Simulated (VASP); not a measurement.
# CdTe (P6_3mc) in VASP: further runs

Runs on CdTe. Level: r2SCAN. Tasks: single point.

Program: VASP 6.6.1. These are calculated values, not measurements. Logs are shortened: lines on timing, memory, paths and dates and some standing lists are left out, and cuts for length are marked.

### Step 1. The crystal as given

The structure is hexagonal, space group P6_3mc (No. 186). Conventional cell: a = 4.633 Å, b = 4.633 Å, c = 7.602 Å, α = 90.00°, β = 90.00°, γ = 120.00°. Te (site symmetry 3m) is surrounded by 4 Cd at 2.84 to 2.85 Å. Cd (site symmetry 3m) is surrounded by 4 Te at 2.84 to 2.85 Å.

Measurements of this composition are mostly on another form, of space group No. 216.

### Step 2. Single point, r2SCAN

Input file INCAR:

```
PREC = Accurate
ENCUT = 500
EDIFF = 1E-6
ISMEAR = 0
SIGMA = 0.05
LREAL = F
LASPH = T
NELM = 100
ALGO = Normal
ISIF = 2
LWAVE = F
LCHARG = F
METAGGA = R2SCAN
LMIXTAU = T
NBANDS = 26
ADDGRID = F
```

Input file KPOINTS:

```
regular mesh
0
Gamma
  3 3 2
```

Input file POSCAR:

```
CdTe
1.0
    4.6332671542      0.0000000000      0.0000000000
   -2.3166335771      4.0125270580      0.0000000000
    0.0000000000      0.0000000000      7.6024321800
Te Cd
2 2
Direct
    0.6666666667      0.3333333333      0.8746354400
    0.3333333333      0.6666666667      0.3746354400
    0.6666666667      0.3333333333      0.5003645600
    0.3333333333      0.6666666667      0.0003645600
```

Potentials or basis: VASP PAW PBE potentials, release 64 (Te, Cd).

Command:

```
$ cat potpaw_PBE.64/Te/POTCAR potpaw_PBE.64/Cd/POTCAR > POTCAR
$ mpirun -np 1 vasp_std > vasp.out
```

OUTCAR:

```text
PREC = Accurate
   ENCUT = 500
   EDIFF = 1E-6
   ISMEAR = 0
   LREAL = F
   LASPH = T
   NELM = 100
   ISIF = 2
   METAGGA = R2SCAN

 Found      6 irreducible k-points:

 Following reciprocal coordinates:
            Coordinates               Weight
  0.000000  0.000000  0.000000      1.000000
  0.333333  0.000000  0.000000      6.000000
  0.333333  0.333333  0.000000      2.000000
  0.000000  0.000000  0.500000      1.000000
  0.333333  0.000000  0.500000      6.000000
  0.333333  0.333333  0.500000      2.000000
   k-points           NKPTS =      6   k-points in BZ     NKDIM =      6   number of bands    NBANDS=     26
   number of dos      NEDOS =    301   number of ions     NIONS =      4
   total plane-waves  NPLWV =  72576
   dimension x,y,z NGX =    36 NGY =   36 NGZ =   56
   dimension x,y,z NGXF=    72 NGYF=   72 NGZF=  112
   ions per type =               2   2
   NGX,Y,Z   is equivalent  to a cutoff of  12.92, 12.92, 12.25 a.u.
   NGXF,Y,Z  is equivalent  to a cutoff of  25.83, 25.83, 24.49 a.u.
 SYSTEM =  unknown system
   PREC   = accura    normal or accurate (medium, high low for compatibility)
   ISTART =      0    job   : 0-new  1-cont  2-samecut
   ICHARG =      2    charge: 1-file 2-atom 10-const
   ISPIN  =      1    spin polarized calculation?
   LNONCOLLINEAR =      F non collinear calculations
   LSORBIT =      F    spin-orbit coupling
   LASPH  =      T    aspherical Exc in radial PAW
   ENCUT  =  500.0 eV  36.75 Ry    6.06 a.u.   8.45  8.45 13.86*2*pi/ulx,y,z
   NELM   =    100;   NELMIN=  2; NELMDL= -5     # of ELM steps
   EDIFF  = 0.1E-05   stopping-criterion for ELM
   LREAL  =      F    real-space projection
   EDIFFG = 0.1E-04   stopping-criterion for IOM
   NSW    =      0    number of steps for IOM
   IBRION =     -1    ionic relax: 0-MD 1-quasi-New 2-CG
   NFREE  =      0    steps in history (QN), initial steepest desc. (CG)
   ISIF   =      2    stress and relaxation
   ISYM   =      2    0-nonsym 1-usesym 2-fastsym
   POTIM  = 0.5000    time-step for ionic-motion
   TEBEG  =    0.0;   TEEND  =   0.0 temperature during run
   PSTRESS=    0.0 pullay stress
   NELECT =      36.0000    total number of electrons
   NUPDOWN=      -1.0000    fix difference up-down
   EMIN   =  10.00;   EMAX   =-10.00  energy-range for DOS
   EFERMI =   0.00;   METHOD = LEGACY
   ISMEAR =     0;   SIGMA  =   0.05  broadening in eV -4-tet -1-fermi 0-gaus
   EFERMI_NEDOS =   21; number of points for ismear=-14 and -15
   IALGO  =     38    algorithm
   IMIX   =      4    mixing-type and parameters
     AMIX     =   0.40;   BMIX     =  1.00
     AMIX_MAG =   1.60;   BMIX_MAG =  1.00
  volume/ion in A,a.u.               =      35.33       238.45
  Fermi-wavevector in a.u.,A,eV,Ry     =   1.037743  1.961049 14.652250  1.076910
  Thomas-Fermi vector in A             =   2.172195
   LORBIT       =      0    0 simple, 1 ext, 2 COOP (PROOUT), +10 PAW based schemes
   METAGGA = R2SCAN    functional components
   LHFCALC =     F    Hartree Fock is set to
   AEXX    =    0.0000 exact exchange contribution
   IVDW    =     0    specifies the selected vdW correction
   LEPSILON=     F    determine dielectric tensor
   LRPA    =     F    only Hartree local field effects (RPA)
 non-spin polarized calculation
 Gauss-broadening in eV      SIGMA  =   0.05
  energy-cutoff  :      500.00
  volume of cell :      141.34
 maximum number of plane-waves:      3633
 NGX is ok and might be reduce to    36
   NGX = 17   NGY = 17   NGZ = 27

 number of electron      35.9999995 magnetization

 Free energy of the ion-electron system (eV)
  ---------------------------------------------------
  ext. energy  EPLUGINS =         0.00000000
  ---------------------------------------------------
  free energy    TOTEN  =       -93.06006843 eV

  energy without entropy =      -93.06006843  energy(sigma->0) =      -93.06006843

 E-fermi :   2.0722     XC(G=0):  -8.9083

 val. band max:        1.8190580361   @ k =   0.0000   0.0000   0.0000
 cond. band min:       2.9987670084   @ k =   0.0000   0.0000   0.0000
 fundamental gap:      1.1797089723
 Fermi energy:         2.0722003330

 k-point     1 :       0.0000    0.0000    0.0000
  band No.  band energies     occupation
      1      -9.5045      2.00000
      2      -9.1313      2.00000
      3      -6.6846      2.00000
      4      -6.6749      2.00000
      5      -6.6749      2.00000
      6      -6.6287      2.00000
[... 18 lines left out ...]
     25       7.9540      0.00000
     26       9.4686      0.00000

 k-point     2 :       0.3333    0.0000    0.0000
  band No.  band energies     occupation
      1      -9.2381      2.00000
      2      -9.0357      2.00000
      3      -6.6371      2.00000
      4      -6.6291      2.00000
      5      -6.5608      2.00000
      6      -6.5586      2.00000
[... 18 lines left out ...]
     25       9.0201      0.00000
     26       9.5778      0.00000

 k-point     3 :       0.3333    0.3333    0.0000
  band No.  band energies     occupation
      1      -9.0500      2.00000
      2      -9.0500      2.00000
      3      -6.6306      2.00000
      4      -6.5673      2.00000
      5      -6.5673      2.00000
      6      -6.5348      2.00000
[... 18 lines left out ...]
     25       8.8287      0.00000
     26       8.8287      0.00000

 k-point     4 :       0.0000    0.0000    0.5000
  band No.  band energies     occupation
      1      -9.3123      2.00000
      2      -9.3123      2.00000
      3      -6.6540      2.00000
      4      -6.6540      2.00000
      5      -6.6540      2.00000
      6      -6.6540      2.00000
[... 18 lines left out ...]
     25       7.4303      0.00000
     26       7.4303      0.00000

 k-point     5 :       0.3333    0.0000    0.5000
  band No.  band energies     occupation
      1      -9.1283      2.00000
      2      -9.1283      2.00000
      3      -6.6053      2.00000
      4      -6.6053      2.00000
      5      -6.5946      2.00000
      6      -6.5946      2.00000
[... 18 lines left out ...]
     25       8.7932      0.00000
     26       8.7932      0.00000

 k-point     6 :       0.3333    0.3333    0.5000
  band No.  band energies     occupation
      1      -9.0415      2.00000
      2      -9.0415      2.00000
      3      -6.5839      2.00000
      4      -6.5839      2.00000
      5      -6.5776      2.00000
      6      -6.5776      2.00000
[... 18 lines left out ...]
     25       9.6973      0.00000
     26       9.6973      0.00000

------------------------ aborting loop because EDIFF is reached ----------------------------------------

  FORCE on cell =-STRESS in cart. coord.  units (eV):
  Direction    XX          YY          ZZ          XY          YZ          ZX
  --------------------------------------------------------------------------------------
  -------------------------------------------------------------------------------------
  Total        0.6456304      0.6456304     -0.2202525      0.0000000     -0.0000000     -0.0000000
  in kB        7.3187459      7.3187459     -2.4967413      0.0000000     -0.0000000     -0.0000000
  external PRESSURE =       4.0469168 kB  Pullay stress =       0.0000000 kB

 VOLUME and BASIS-vectors are now :
 -----------------------------------------------------------------------------
  energy-cutoff  :      500.00
  volume of cell :      141.34
      direct lattice vectors                 reciprocal lattice vectors
     4.633267154  0.000000000  0.000000000     0.215830421  0.124609752  0.000000000
    -2.316633577  4.012527058  0.000000000     0.000000000  0.249219503  0.000000000
     0.000000000  0.000000000  7.602432180     0.000000000  0.000000000  0.131536852

 POSITION                                       TOTAL-FORCE (eV/Angst)
 -----------------------------------------------------------------------------------
      2.31663      1.33751      6.64936         0.000000      0.000000     -0.059114
     -0.00000      2.67502      2.84814         0.000000      0.000000     -0.059114
      2.31663      1.33751      3.80399         0.000000      0.000000      0.059114
     -0.00000      2.67502      0.00277        -0.000000     -0.000000      0.059114
 -----------------------------------------------------------------------------------
    total drift:                               -0.000000     -0.000000     -0.002496

  FREE ENERGIE OF THE ION-ELECTRON SYSTEM (eV)
  ---------------------------------------------------
  free  energy   TOTEN  =       -93.0600684280 eV

  energy  without entropy=      -93.0600684280  energy(sigma->0) =      -93.06006843
```

Wall time 93 s (1 thread of Intel Xeon 6975P-C (Granite Rapids), shared host); peak memory 0.28 GiB.

The run converged, but some of its settings lie outside the range that counts as converged, so its numbers aren't taken as properties of the crystal.

Results:

```yaml
Free_energy: -93.0601 eV
Pressure: 0.4 GPa
Largest_force: 0.059 eV/Å
Band_gap_on_the_k_mesh: 1.18 eV, direct
```

Caveat: the k mesh is coarse (spacing up to 0.52 Å⁻¹), so the values aren't converged; the PAW data sets were made with another functional, which shifts forces and pressure a little; spin-orbit coupling is left out, which moves the levels of the heavy elements.

### Step 3. Single point, r2SCAN

INCAR is that of step 2.

KPOINTS is that of step 2.

Input file POSCAR:

```
CdTe
1.0
    4.6332671542      0.0000000000      0.0000000000
   -2.3166335771      4.0125270580      0.0000000000
    0.0000000000      0.0000000000      7.6024321800
Te Cd
2 2
Direct
    0.6312480000      0.3140710000      0.8723160000
    0.3231920000      0.6621250000      0.3836760000
    0.6530250000      0.3292040000      0.5078560000
    0.3374040000      0.6721380000      0.0060030000
```

Potentials or basis: VASP PAW PBE potentials, release 64 (Te, Cd).

Command:

```
$ cat potpaw_PBE.64/Te/POTCAR potpaw_PBE.64/Cd/POTCAR > POTCAR
$ mpirun -np 1 vasp_std > vasp.out
```

Run time: 2.5 min. Hardware: 1 thread of Intel Xeon 6975P-C (Granite Rapids), shared host; peak memory 0.26 GiB.

These settings aren't checked as converged: the numbers below hold their error.

Results:

```yaml
Free_energy: -93.0006 eV
Pressure: 0.6 GPa
Largest_force: 0.624 eV/Å
Band_gap_on_the_k_mesh: 1.13 eV, direct
```

Caveat: the k mesh is coarse (spacing up to 0.52 Å⁻¹), so the values aren't converged; the PAW data sets were made with another functional, which shifts forces and pressure a little; spin-orbit coupling is left out, which moves the levels of the heavy elements.

### Step 4. Single point, r2SCAN

INCAR: that of step 3 with these lines changed.

```diff
@@ -1,3 +1,3 @@
 PREC = Accurate
-ENCUT = 500
+ENCUT = 600
 EDIFF = 1E-6
```

KPOINTS is that of step 3.

Input file POSCAR:

```
CdTe
1.0
    4.6332671542      0.0000000000      0.0000000000
   -2.3166335771      4.0125270580      0.0000000000
    0.0000000000      0.0000000000      7.6024321800
Te Cd
2 2
Direct
    0.6666666667      0.3333333333      0.8746354400
    0.3333333333      0.6666666667      0.3746354400
    0.6666666667      0.3333333333      0.5003645600
    0.3333333333      0.6666666667      0.0003645600
```

Command:

```
$ cat potpaw_PBE.64/Te/POTCAR potpaw_PBE.64/Cd/POTCAR > POTCAR
$ mpirun -np 1 vasp_std > vasp.out
```

Run time: 2 min. Hardware: 1 thread of Intel Xeon 6975P-C (Granite Rapids), shared host; peak memory 0.34 GiB.

These settings aren't checked as converged: the numbers below hold their error.

What came out:

- Free energy: -93.0612 eV
- Pressure: 0.4 GPa
- Largest force: 0.059 eV/Å
- Band gap on the k mesh: 1.18 eV, direct

Caveat: the k mesh is coarse (spacing up to 0.52 Å⁻¹), so the values aren't converged; the PAW data sets were made with another functional, which shifts forces and pressure a little; spin-orbit coupling is left out, which moves the levels of the heavy elements.

### Step 5. Single point, r2SCAN

INCAR is that of step 4.

KPOINTS is that of step 4.

Input file POSCAR:

```
CdTe
1.0
    4.6332671542      0.0000000000      0.0000000000
   -2.3166335771      4.0125270580      0.0000000000
    0.0000000000      0.0000000000      7.6024321800
Te Cd
2 2
Direct
    0.6312480000      0.3140710000      0.8723160000
    0.3231920000      0.6621250000      0.3836760000
    0.6530250000      0.3292040000      0.5078560000
    0.3374040000      0.6721380000      0.0060030000
```

Command:

```
$ cat potpaw_PBE.64/Te/POTCAR potpaw_PBE.64/Cd/POTCAR > POTCAR
$ mpirun -np 1 vasp_std > vasp.out
```

Wall time 3.6 min (1 thread of Intel Xeon 6975P-C (Granite Rapids), shared host); peak memory 0.33 GiB.

The run converged, but some of its settings lie outside the range that counts as converged, so its numbers aren't taken as properties of the crystal.

Results:

| Item | Value |
| --- | --- |
| Free energy | -93.0018 eV |
| Pressure | 0.6 GPa |
| Largest force | 0.624 eV/Å |
| Band gap on the k mesh | 1.13 eV, direct |

Caveat: the k mesh is coarse (spacing up to 0.52 Å⁻¹), so the values aren't converged; the PAW data sets were made with another functional, which shifts forces and pressure a little; spin-orbit coupling is left out, which moves the levels of the heavy elements.
